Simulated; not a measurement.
TiSi: a faulty run and its cure

The input below was meant for crystalline TiSi, with PBEsol, plane waves and PAW.

```yaml
crystal:
  lattice:
    - [3.798949, 0.0, 0.0]
    - [0.0, 1.806697, 2.139481]
    - [0.0, -1.806697, 2.139481]
  atoms:
    - { symbol: Ti, position: [0.0, 0.044836, 0.044836] }
    - { symbol: Si, position: [0.5, 0.556664, 0.556664] }
basis:
  ecutwfc: 420
kpoints:
  mp_grid: { grid: [12, 16, 16] }
hamiltonian:
  xc: gga
scf:
  occupations: { method: gaussian, width: 0.1 }
output:
  forces: true
  stress: true
  eigenvalues: true
```

Command:

```bash
dft run input.yaml --threads 1 --pin off --max-ram 2560MiB --backend cpu --events-out ev --progress --plain --runs-dir out
```

The program printed:

```text
Error: YAML parse error: error: line 14 column 7: hamiltonian.xc: unknown variant `gga`, expected one of `lda`, `lda-pw`, `pw92`, `pbe`, `pbesol`, `rpbe`, `revpbe`, `blyp`, `pbe0`, `revpbe0`, `b3lyp`, `b3lyp5`, `hse06`, `wpbeh`, `hiss`, `lc_wpbe`, `cam_b3lyp`, `hf`, `r2scan`, `r2scanh`, `r2scan0`, `r2scan50`
  --> <input>:14:7
   |
12 |   mp_grid: { grid: [12, 16, 16] }
13 | hamiltonian:
14 |   xc: gga
   |       ^ hamiltonian.xc: unknown variant `gga`, expected one of `lda`, `lda-pw`, `pw92`, `pbe`, `pbesol`, `rpbe`, `revpbe`, `blyp`, `pbe0`, `revpbe0`, `b3lyp`, `b3lyp5`, `hse06`, `wpbeh`, `hiss`, `lc_wpbe`, `cam_b3lyp`, `hf`, `r2scan`, `r2scanh`, `r2scan0`, `r2scan50`
15 | scf:
16 |   occupations: { method: gaussian, width: 0.1 }
   |
```

Problem. Which fault does the input hold?
A. A functional's name that the program doesn't know
B. Two atoms' positions swapped
C. Spin-orbit coupling without non-collinear spin
D. Lattice vectors converted from bohr twice
E. A smearing wider than the gap allows

Solution. A. The name isn't in the program's list. The cure is a listed name.

Fix:

```diff
 hamiltonian:
-  xc: gga
+  xc: pbesol
```

The mended run converges, with a largest force of 0.036 eV/Å, a pressure of -4.46 GPa.

Time of the mended run: 45 s on 1 thread of Intel(R) Xeon(R) Processor @ 2.50GHz (Skylake/Cascade Lake), on a shared host, peak memory 0.52 GiB.